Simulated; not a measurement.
# Nb2N (P-3m1): equation of state

How stiff is Nb2N in PBE, and what volume does it want? The cell is scaled to several volumes.

All numbers are computed with an electronic-structure code; they aren't measurements. Logs are shortened: lines on timing, memory, paths and dates and some standing lists are left out, and cuts for length are marked.

## Step 1: The crystal as given

The structure is trigonal, space group P-3m1 (No. 164). Conventional cell: a = 3.157 Å, b = 3.157 Å, c = 4.857 Å, α = 90.00°, β = 90.00°, γ = 120.00°. Nb (site symmetry 3m) is surrounded by 3 N at 2.18 Å. N (site symmetry -3m) has 6 Nb at 2.18 Å as nearest neighbours.

The cell comes from a database or a generator and needn't be the stable form of this composition.

## Step 2: Single point, PBE, 13.14 Å³/atom (volume scaled by 0.94)

Input file input.yaml:

```yaml
crystal:
  lattice:
    - [3.0929648304, 0.0, 0.0]
    - [-1.5464824152, 2.6785861161, 0.0]
    - [0.0, 0.0, 4.7575489971]
  atoms:
    - { symbol: Nb, position: [0.3333333333, 0.6666666667, 0.74758] }
    - { symbol: Nb, position: [0.6666666667, 0.3333333333, 0.25242] }
    - { symbol: "N", position: [0.0, 0.0, 0.5] }
hamiltonian:
  xc: pbe
  pseudopotentials: { kind: paw }
kpoints:
  mp_grid: { grid: [10, 10, 6] }
scf:
  occupations: { method: fermi_dirac, width: 0.05 }
output:
  forces: true
  stress: true
  eigenvalues: true
```

Potentials or basis: built-in PAW.

On the command line:

```
$ dft run input.yaml --threads 2 --pin off --max-ram 5120MiB --backend cpu --events-out ev --progress --plain --runs-dir out
```

The program printed:

```text
Warning: RAYON_NUM_THREADS=2 ignored (pool sized by the plan → 2); use --threads N
Engine: dft, x86_64-unknown-linux-gnu
Pseudopotentials: kind: paw
Pseudopotential: Nb, paw, valence charge 13, recommended cutoff 420 eV (normal), Nb.paw
Pseudopotential: N, paw, valence charge 5, recommended cutoff 420 eV (normal), N.paw
Functional definition: PBE
  parameter kappa = 0.804
  parameter beta = 0.06672455060314922
  exchange = pbe_x(kappa = kappa, mu = beta*pi^2/3)
  correlation = pbe_c(beta = beta)
Crystal: 3 atoms, lattice volume = 39.415 Å³
Basis set: ecut = 420 eV, 759 PW (Γ), exchange–correlation on 48×48×64 points (8 copies of the dense FFT grid, shifted against one another)
Bands: 20, of which v1, the nominal top of the filled ones, is band 16 counted from 1 (15 counted from 0)
Symmetry: 12 space group operations
Space group: P-3m1 (ITA 164), of the structure as read, at distance tolerance 3.4e-5 Å
k-points: 72 of 600
Non-local potential: Nb, projectors of the file, l = 0: 3, l = 1: 2, l = 2: 2, l = 3: 1
Non-local potential: N, projectors of the file, l = 0: 2, l = 1: 2, l = 2: 1
PAW form: soft (Blöchl's): semilocal exchange-correlation on the pseudo side does not see the compensation charge
PAW one-centre angular grid: Nb, 590 points (default); XC on 64 Gauss nodes
PAW one-centre angular grid: N, 110 points (default); XC on 64 Gauss nodes
Initial density: superposition of atomic densities (neutral atoms: chi_scale 0, normalization atom), corrected by the library's trained network
Initial wavefunctions: pseudopotential atomic-orbital guess
Functional: x = pbe(κ = 0.804, μ = 0.2195149727645171), c = pbe(β = 0.06672455060314922)
SCF iter   1: F=—  HF=-9490.939969 eV  |F-HF|=—  |Δ(HF+E_count)|=         —  Δρ=5.25e-3  dr2=6.31e-3  ethr=1.77e-3  ⟨swp⟩=5.7  Hψ=6414  notcnv=0
preconditioner: auto → none  [metal: Δε(μ)=0.070 eV  Ē_g=7.758 eV  σ=0.050 eV  W_gap=0.31  n_scr=8 (ndim 8)  ℏωp=22.9 eV  f_vac=0.000  D(μ)=1.29/eV (n_scr^D=8)  sad-step TF]
SCF iter   2: F=—  HF=-9490.939114 eV  |F-HF|=—  |Δ(HF+E_count)|=   8.55e-4  Δρ=3.08e-3  dr2=2.66e-3  ethr=2.04e-5  ⟨swp⟩=1.0  Hψ=2016  notcnv=0
SCF iter   3: F=—  HF=-9490.939108 eV  |F-HF|=—  |Δ(HF+E_count)|=   6.37e-6  Δρ=8.10e-4  dr2=6.09e-4  ethr=8.58e-6  ⟨swp⟩=2.0  Hψ=1990  notcnv=0
SCF iter   4: F=—  HF=-9490.938977 eV  |F-HF|=—  |Δ(HF+E_count)|=   1.31e-4  Δρ=2.20e-4  dr2=2.99e-5  ethr=1.97e-6  ⟨swp⟩=2.1  Hψ=2105  notcnv=0
SCF iter   5: F=—  HF=-9490.938973 eV  |F-HF|=—  |Δ(HF+E_count)|=   3.72e-6  Δρ=6.39e-5  dr2=1.11e-6  ethr=9.64e-8  ⟨swp⟩=2.1  Hψ=2164  notcnv=0
SCF iter   6: F=-9490.938973 eV  HF=-9490.938973 eV  |F-HF|=1.17e-8  |Δ(HF+E_count)|=   7.75e-8  Δρ=1.34e-5  dr2=2.20e-8  ethr=3.23e-10  ⟨swp⟩=3.1  Hψ=5600  notcnv=0
SCF 1 converged in 6 iterations: F = -9490.938973 eV  dr2 = 2.20e-8
SCF converged after 6 iterations
Free energy (F): -9490.938973 eV
Harris-Foulkes:  -9490.938973 eV  (|F-HF|=1.17e-8)
Internal energy: -9490.928636 eV  (E = F + TS)
E sigma→0 (E₀):  -9490.933805 eV
Entropy (-TS):   -0.010337 eV (-3.446 meV/atom)
Fermi energy:    19.160486 eV
--- Per-component energies (eV) ---
  E_band       = -88.982515
  E_kinetic    = 926.013773
  E_local      = -1522.514019  (includes V_loc(G=0)·N_el)
  E_nonlocal   = 282.383008
  E_hartree    = 482.264118
  E_xc         = -414.027094
  E_vxc        = -506.217208  (∫ρ·V_xc dr)
  E_paw        = -6273.314061  (= ΣΔE_a)
  E_vpaw       = -233.174554  (= ΣTr[D̂ρ^β])
  E_aug_tail   = 0.000116  (compensation charges beyond the density's cutoff)
  E_ewald      = -2971.734477
  E_smearing   = -0.010337  (= −TS)
  E_closure    = 0.000000  (closes the sum)
  Σ components = -9490.938973   (vs F -9490.938973, Δ=0.00e0)
--- Forces (eV/Å), atoms counted from 1 ---
  atom   1  Nb     0.00000000     0.00000000     0.24903808
  atom   2  Nb    -0.00000000    -0.00000000    -0.24903808
  atom   3  N      0.00000000     0.00000000     0.00000000
  max |Σ_I F_I| component: 5.55e-17 eV/Å
--- Stress (GPa, compression-positive) ---
       13.381898       0.000000       0.000000
        0.000000      13.381898       0.000000
        0.000000       0.000000      13.984258
  P = ⅓ Tr σ = 13.5827 GPa (135.827 kbar)
--- Band table (eV; the first three rows and the last of 72) ---
  k-point 0: bands = ["-36.2676", "-36.0500", "-13.0197", "-12.0227", "-12.0227", "-11.8552", "-11.8552", "-11.6755", "2.6967", "11.5517", "13.1056", "13.1056", "15.9354", "18.7305", "18.8289", "18.8289", "19.2624", "19.2624", "19.8448", "20.4379"]
  k-point 1: bands = ["-36.2538", "-36.0644", "-12.9410", "-12.0115", "-12.0115", "-11.8665", "-11.8665", "-11.7685", "2.7435", "11.4972", "13.0607", "13.0607", "16.1409", "18.3213", "18.5381", "18.5381", "19.5730", "19.5730", "20.3166", "20.8386"]
  k-point 2: bands = ["-36.2165", "-36.1028", "-12.7280", "-12.0099", "-11.9811", "-11.9811", "-11.8972", "-11.8972", "2.8379", "11.3897", "12.9756", "12.9756", "16.6503", "17.7774", "18.1452", "18.1452", "20.3885", "20.3885", "20.9283", "21.4472"]
  k-point 71: bands = ["-36.0585", "-36.0538", "-12.7776", "-12.7297", "-12.5602", "-12.3996", "-11.8972", "-11.8885", "3.1426", "12.1957", "12.3406", "13.2539", "17.2063", "17.7035", "17.7109", "19.1609", "19.4268", "20.5103", "22.7660", "23.2872"]
```

Wall time 1.4 s (2 threads of Intel Xeon at 2.70GHz, shared host); peak memory 0.37 GiB.

Results:

| Quantity | Value |
| --- | --- |
| Free energy | -9490.9390 eV |
| Pressure | 13.6 GPa |
| Largest force | 0.249 eV/Å |
| Band gap on the k mesh | none (metal or under the smearing width) |

## Step 3: Single point, PBE, 13.42 Å³/atom (volume scaled by 0.96)

Changes to input.yaml since step 2:

```diff
@@ -2,5 +2,5 @@
   lattice:
-    - [3.0929648304, 0.0, 0.0]
-    - [-1.5464824152, 2.6785861161, 0.0]
-    - [0.0, 0.0, 4.7575489971]
+    - [3.1147469906, 0.0, 0.0]
+    - [-1.5573734952, 2.6974500202, 0.0]
+    - [0.0, 0.0, 4.7910539672]
   atoms:
```

Potentials or basis: built-in PAW.

On the command line:

```
$ dft run input.yaml --threads 2 --pin off --max-ram 5120MiB --backend cpu --events-out ev --progress --plain --runs-dir out
```

Wall time 1.5 s (2 threads of Intel Xeon at 2.70GHz, shared host); peak memory 0.37 GiB.

It converged, with:

- Free energy: -9490.9934 eV
- Pressure: 7.3 GPa
- Largest force: 0.073 eV/Å
- Band gap on the k mesh: none (metal or under the smearing width)

## Step 4: Single point, PBE, 13.70 Å³/atom (volume scaled by 0.98)

Changes to input.yaml since step 3:

```diff
@@ -2,5 +2,5 @@
   lattice:
-    - [3.1147469906, 0.0, 0.0]
-    - [-1.5573734952, 2.6974500202, 0.0]
-    - [0.0, 0.0, 4.7910539672]
+    - [3.1362286831, 0.0, 0.0]
+    - [-1.5681143415, 2.7160537116, 0.0]
+    - [0.0, 0.0, 4.8240967628]
   atoms:
```

On the command line:

```
$ dft run input.yaml --threads 2 --pin off --max-ram 5120MiB --backend cpu --events-out ev --progress --plain --runs-dir out
```

Run time: 1.6 s. Hardware: 2 threads of Intel Xeon at 2.70GHz, shared host; peak memory 0.37 GiB.

It converged, with:

| Item | Value |
| --- | --- |
| Free energy | -9491.0167 eV |
| Pressure | 1.7 GPa |
| Largest force | 0.089 eV/Å |
| Band gap on the k mesh | none (metal or under the smearing width) |

## Step 5: Single point, PBE, 13.98 Å³/atom

Changes to input.yaml since step 4:

```diff
@@ -2,5 +2,5 @@
   lattice:
-    - [3.1362286831, 0.0, 0.0]
-    - [-1.5681143415, 2.7160537116, 0.0]
-    - [0.0, 0.0, 4.8240967628]
+    - [3.1574200603, 0.0, 0.0]
+    - [-1.5787100301, 2.7344059826, 0.0]
+    - [0.0, 0.0, 4.856693]
   atoms:
@@ -20 +20,5 @@
   eigenvalues: true
+  write_density: true
+  write_potential: true
+  elf: true
+  volumetric_format: npy
```

On the command line:

```
$ dft run input.yaml --threads 2 --pin off --max-ram 5120MiB --backend cpu --events-out ev --progress --plain --runs-dir out
```

It took 2 s on 2 threads of Intel Xeon at 2.70GHz, shared host; peak memory 0.38 GiB.

It converged, with:

| Item | Value |
| --- | --- |
| Free energy | -9491.0120 eV |
| Pressure | -3.4 GPa |
| Largest force | 0.237 eV/Å |
| Band gap on the k mesh | none (metal or under the smearing width) |

## Step 6: Single point, PBE, 14.26 Å³/atom (volume scaled by 1.02)

Changes to input.yaml since step 5:

```diff
@@ -2,5 +2,5 @@
   lattice:
-    - [3.1574200603, 0.0, 0.0]
-    - [-1.5787100301, 2.7344059826, 0.0]
-    - [0.0, 0.0, 4.856693]
+    - [3.1783307363, 0.0, 0.0]
+    - [-1.5891653681, 2.7525151592, 0.0]
+    - [0.0, 0.0, 4.8888574672]
   atoms:
@@ -20,5 +20 @@
   eigenvalues: true
-  write_density: true
-  write_potential: true
-  elf: true
-  volumetric_format: npy
```

Potentials or basis: built-in PAW.

On the command line:

```
$ dft run input.yaml --threads 2 --pin off --max-ram 5120MiB --backend cpu --events-out ev --progress --plain --runs-dir out
```

It took 1.4 s on 2 threads of Intel Xeon at 2.70GHz, shared host; peak memory 0.37 GiB.

Results (log left out):

```yaml
Free_energy: -9490.9823 eV
Pressure: -7.9 GPa
Largest_force: 0.372 eV/Å
Band_gap_on_the_k_mesh: none (metal or under the smearing width)
```

## Step 7: Single point, PBE, 14.54 Å³/atom (volume scaled by 1.04)

Changes to input.yaml since step 6:

```diff
@@ -2,5 +2,5 @@
   lattice:
-    - [3.1783307363, 0.0, 0.0]
-    - [-1.5891653681, 2.7525151592, 0.0]
-    - [0.0, 0.0, 4.8888574672]
+    - [3.1989698259, 0.0, 0.0]
+    - [-1.5994849129, 2.7703891351, 0.0]
+    - [0.0, 0.0, 4.9206041844]
   atoms:
```

On the command line:

```
$ dft run input.yaml --threads 2 --pin off --max-ram 5120MiB --backend cpu --events-out ev --progress --plain --runs-dir out
```

Wall time 1.4 s (2 threads of Intel Xeon at 2.70GHz, shared host); peak memory 0.37 GiB.

The run converged. Its results:

```yaml
Free_energy: -9490.9302 eV
Pressure: -12.0 GPa
Largest_force: 0.496 eV/Å
Band_gap_on_the_k_mesh: none (metal or under the smearing width)
```

## Step 8: Single point, PBE, 14.82 Å³/atom (volume scaled by 1.06)

Changes to input.yaml since step 7:

```diff
@@ -2,5 +2,5 @@
   lattice:
-    - [3.1989698259, 0.0, 0.0]
-    - [-1.5994849129, 2.7703891351, 0.0]
-    - [0.0, 0.0, 4.9206041844]
+    - [3.2193459793, 0.0, 0.0]
+    - [-1.6096729896, 2.7880354016, 0.0]
+    - [0.0, 0.0, 4.9519464574]
   atoms:
```

On the command line:

```
$ dft run input.yaml --threads 2 --pin off --max-ram 5120MiB --backend cpu --events-out ev --progress --plain --runs-dir out
```

Wall time 1.7 s (2 threads of Intel Xeon at 2.70GHz, shared host); peak memory 0.38 GiB.

Results (log left out):

```
Free energy            : -9490.8579 eV
Pressure               : -15.6 GPa
Largest force          : 0.610 eV/Å
Band gap on the k mesh : none (metal or under the smearing width)
```

## Step 9: Equation of state, PBE

Potentials or basis: built-in PAW.

No new run: the results of the series are fitted here.

What came out:

```
Equilibrium volume                        : 13.79 Å³/atom
Bulk modulus at fixed shape and positions : 254 GPa
Pressure derivative of the bulk modulus   : 4.3
```

Energy against volume, from the lowest point:
| volume (Å³/atom) | energy (meV/atom) |
| --- | --- |
| 13.138 | 25.89 |
| 13.418 | 7.77 |
| 13.697 | 0.00 |
| 13.977 | 1.54 |
| 14.257 | 11.44 |
| 14.536 | 28.81 |
| 14.816 | 52.92 |

Caveat: the cell was scaled at fixed shape and fractional positions, which overstates the stiffness of a crystal with free parameters, most of all of layers and chains.
